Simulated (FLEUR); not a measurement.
# SiTe2 (P-3m1) in FLEUR: single point with PBE

Aim: the single point of SiTe2 with PBE.

Program: FLEUR MaX-R8.1 (later development tree). These are calculated values, not measurements. Logs are shortened: lines on timing, memory, paths and dates and some standing lists are left out, and cuts for length are marked.

### 1 Starting point

The structure is trigonal, space group P-3m1 (No. 164). The conventional cell has a = 3.800 Å, b = 3.800 Å, c = 7.079 Å, α = 90.00°, β = 90.00°, γ = 120.00°. Te (site symmetry 3m) has 3 Si at 2.72 Å as nearest neighbours. Around Si (site symmetry -3m) lie 6 Te at 2.72 Å.

The cell comes from a database or a generator and needn't be the stable form of this composition.

### 2 Single point, PBE

inp.xml

```xml
<?xml version="1.0" encoding="UTF-8" standalone="no"?>
<fleurInput fleurInputVersion="0.39">
   <comment>
      SiTe2                                                                                               
   </comment>
   <calculationSetup>
      <cutoffs Kmax="3.95" Gmax="12.3" GmaxXC="12.3" numbands="0"/>
      <scfLoop itmax="60" minDistance="0.00001" maxIterBroyd="15" imix="Anderson" alpha="0.05" precondParam="0.0" spinf="2.0" sdNocoIR="T"/>
      <coreElectrons ctail="T" frcor="F" kcrel="0" coretail_lmax="0"/>
      <xcFunctional name="pbe" relativisticCorrections="F"/>
      <magnetism jspins="1"/>
      <soc l_soc="F" theta="0.0" phi="0.0" spav="F"/>
      <expertModes spex="0" secvar="F"/>
      <geometryOptimization l_f="T" forcealpha="1.0" forcemix="BFGS" epsdisp="0.0005" epsforce="0.0002"/>
      <ldaU l_linMix="F" mixParam="0.05" spinf="1.0"/>
   </calculationSetup>
   <cell>
      <bzIntegration valenceElectrons="56.0" mode="hist" fermiSmearingEnergy="0.00183747">
         <kPointListSelection listName="default-1"/>
         <!-- k-points included here -->
         <xi:include xmlns:xi="http://www.w3.org/2001/XInclude" href="kpts.xml"> </xi:include>
      </bzIntegration>
      <!-- symmetry operations included here -->
      <xi:include xmlns:xi="http://www.w3.org/2001/XInclude" href="sym.xml"> </xi:include>
      <bulkLattice scale="1.0">
         <bravaisMatrix>
            <row-1>    7.1818481483035974     0.0000000000000000     0.0000000000000000</row-1>
            <row-2>   -3.5909240740573125     6.2196629424739598     0.0000000000000000</row-2>
            <row-3>    0.0000000000000000     0.0000000000000000    13.3775345083805632</row-3>
         </bravaisMatrix>
      </bulkLattice>
   </cell>
   <atomSpecies>
      <species name="Tellurium (Te)" element="Te" atomicNumber="52">
         <mtSphere radius="2.52" gridPoints="857" logIncrement="0.015"/>
         <atomicCutoffs lmax="10" lnonsphr="8"/>
         <electronConfig flipSpins="F">
            <coreConfig>(1s1/2) (2s1/2) (2p1/2) (2p3/2) (3s1/2) (3p1/2) (3p3/2) (4s1/2) (3d3/2) (3d5/2)</coreConfig>
            <valenceConfig>(4p1/2) (4p3/2) (5s1/2) (4d3/2) (4d5/2) (5p1/2) (5p3/2)</valenceConfig>
            <stateOccupation state="(5p1/2)" spinUp="0.666667" spinDown="0.666667"/>
            <stateOccupation state="(5p3/2)" spinUp="1.333333" spinDown="1.333333"/>
         </electronConfig>
         <energyParameters s="5" p="5" d="5" f="4"/>
         <lo type="SCLO" l="1" n="4" eDeriv="0"/>
         <lo type="SCLO" l="1" n="4" eDeriv="1"/>
         <lo type="SCLO" l="2" n="4" eDeriv="0"/>
         <lo type="SCLO" l="2" n="4" eDeriv="1"/>
         <lo type="SCLO" l="0" n="5" eDeriv="2"/>
         <lo type="SCLO" l="3" n="4" eDeriv="2"/>
      </species>
      <species name="Silicon (Si)" element="Si" atomicNumber="14">
         <mtSphere radius="2.1" gridPoints="715" logIncrement="0.016"/>
         <atomicCutoffs lmax="9" lnonsphr="7"/>
         <electronConfig flipSpins="F">
            <coreConfig>(1s1/2)</coreConfig>
            <valenceConfig>(2s1/2) (2p1/2) (2p3/2) (3s1/2) (3p1/2) (3p3/2)</valenceConfig>
            <stateOccupation state="(3p1/2)" spinUp="0.333333" spinDown="0.333333"/>
            <stateOccupation state="(3p3/2)" spinUp="0.666667" spinDown="0.666667"/>
         </electronConfig>
         <energyParameters s="3" p="3" d="3" f="4"/>
         <lo type="SCLO" l="0" n="2" eDeriv="0"/>
         <lo type="SCLO" l="1" n="2" eDeriv="0"/>
         <lo type="SCLO" l="2" n="3" eDeriv="2"/>
         <lo type="SCLO" l="3" n="4" eDeriv="2"/>
      </species>
   </atomSpecies>
   <atomGroups>
      <atomGroup species="Tellurium (Te)">
         <relPos label="                   1">-1.000/3.000 1.000/3.000 .2265916000</relPos>
         <relPos label="                   2">1.000/3.000 -1.000/3.000 -.2265916000</relPos>
         <force calculate="T" relaxXYZ="TTT"/>
      </atomGroup>
      <atomGroup species="Silicon (Si)">
         <relPos label="                   3">.0000000000 .0000000000 .0000000000</relPos>
         <force calculate="T" relaxXYZ="TTT"/>
      </atomGroup>
   </atomGroups>
   <output dos="F" band="F" slice="F">
      <checks vchk="F" cdinf="F"/>
      <bandDOS minEnergy="-.5*Htr" maxEnergy="0.5*Htr" sigma="0.015" storeEVData="T"/>
      <vacuumDOS vacdos="F" integ="F" star="F" nstars="0" locx1="0.0" locy1="0.0" locx2="0.0" locy2="0.0" nstm="0" tworkf="0.0"/>
      <unfoldingBand unfoldBand="F" supercellX="1" supercellY="1" supercellZ="1"/>
      <plotting iplot="0" polar="F">
         <plot TwoD="T" vec1="  1.0  0.0  0.0" vec2="  0.0  1.0  0.0" vec3="  0.0  0.0  1.0" zero="  0.0  0.0  0.0" file="plot"/>
      </plotting>
      <chargeDensitySlicing numkpt="0" minEigenval="0.0" maxEigenval="0.0" nnne="0" pallst="F"/>
      <specialOutput eonly="F"/>
      <moessbauerParams electricFieldGradient="T" isomerShift="T" coreHyperfine="T" valenceHyperfine="T"/>
      <magneticCircularDichroism mcd="F" energyLo="-10.0" energyUp="0.0"/>
   </output>
  <!-- We include the file relax.xml here to enable relaxations (see documentation) -->
  <xi:include xmlns:xi="http://www.w3.org/2001/XInclude" href="relax.xml"> <xi:fallback/> </xi:include>
</fleurInput>
```

crystal.txt

```
SiTe2
&input cartesian=F /
3.8004703723  0.0000000000  0.0000000000
-1.9002351861  3.2913038887  0.0000000000
0.0000000000  0.0000000000  7.0790864000
1.8897261246
1.0 1.0 1.0

3
52 0.6666666667  0.3333333333  0.2265916000
52 0.3333333333  0.6666666667  0.7734084000
14 0.0000000000  0.0000000000  0.0000000000

&kpt div1=8 div2=8 div3=4 gamma=T /
```

Potentials or basis: all-electron, FLAPW.

Command:

```sh
> inpgen -f crystal.txt -profile fastHighL
> # inp.xml edited to the form shown
> fleur_MPI
```

Log:

```text
Welcome to FLEUR        (www.flapw.de)
      MaX-Release 8.1          (www.max-centre.eu)

 ========== k-point set info ==========
 Selected k-point list: default-1
 k-point list type: mesh
 8 x 8 x 4
 Number of k points: 35

 ------------Calculation Setup---------------------------
 Number of MPI-tasks      :            1
 Number of PE/node        :            1
 Number of OMP-threads    :            1
 Most efficient MPI parallelization for:
           1           5           7          35
 Additional eigenvalue parallelization possible
 Number of basis functions:          773
 Approximate size of matrices (H+S) per k-point:         0.009 GB
 --------------------------------------------------------
 Iteration:     1   Distance:       5.84148090 me/bohr^3
 Iteration:     2   Distance:       5.31391622 me/bohr^3
 Iteration:     3   Distance:       3.20670770 me/bohr^3
 Iteration:     4   Distance:       1.02697250 me/bohr^3
 Iteration:     5   Distance:       0.74351999 me/bohr^3
 Iteration:     6   Distance:       0.21554140 me/bohr^3
 Iteration:     7   Distance:       0.16011689 me/bohr^3
 Iteration:     8   Distance:       0.03711041 me/bohr^3
 Iteration:     9   Distance:       0.00742204 me/bohr^3
 Iteration:    10   Distance:       0.00593510 me/bohr^3
 Iteration:    11   Distance:       0.00105355 me/bohr^3
 Iteration:    12   Distance:       0.00083347 me/bohr^3
 Iteration:    13   Distance:       0.00011532 me/bohr^3
 Iteration:    14   Distance:       0.00002097 me/bohr^3
 Iteration:    15   Distance:       0.00001982 me/bohr^3
 Iteration:    16   Distance:       0.00001845 me/bohr^3
 Iteration:    17   Distance:       0.00001132 me/bohr^3
 Iteration:    18   Distance:       0.00000479 me/bohr^3
 Reset of history

 ********************************************************************
 Run finished successfully
 Stop message:
   Structural relaxation: new displacements generated
 ********************************************************************
```

It took 3.4 min on 1 thread of Arm Neoverse V1, shared host; peak memory 0.09 GiB.

Results:

```yaml
Free_energy: -377795.0521 eV
Largest_force: 0.230 eV/Å
Band_gap_on_the_k_mesh: none (metal or under the smearing width)
Valence_electrons_inside_the_program's_atomic_spheres: Te 19.72; Si 9.85 (radii Te 2.52, Si 2.1 bohr)
```

Forces on the atoms (eV/Å):
```
Te   0.000  0.000  0.230
Te   0.000  0.000 -0.230
Si   0.000  0.000  0.000
```

Core levels (eV from the Fermi level):
```csv
atom,levels
1 Te,"1s1/2 -31602.6, 2s1/2 -4840.7, 2p1/2 -4534.9, 2p3/2 -4260.4, 3s1/2 -959.4, 3p1/2 -833.7, 3p3/2 -782.6, 4s1/2 -159.3, 3d3/2 -561.0, 3d5/2 -550.3"
2 Te,"1s1/2 -31602.6, 2s1/2 -4840.7, 2p1/2 -4534.9, 2p3/2 -4260.4, 3s1/2 -959.4, 3p1/2 -833.7, 3p3/2 -782.6, 4s1/2 -159.3, 3d3/2 -561.0, 3d5/2 -550.3"
3 Si,1s1/2 -1781.3
```
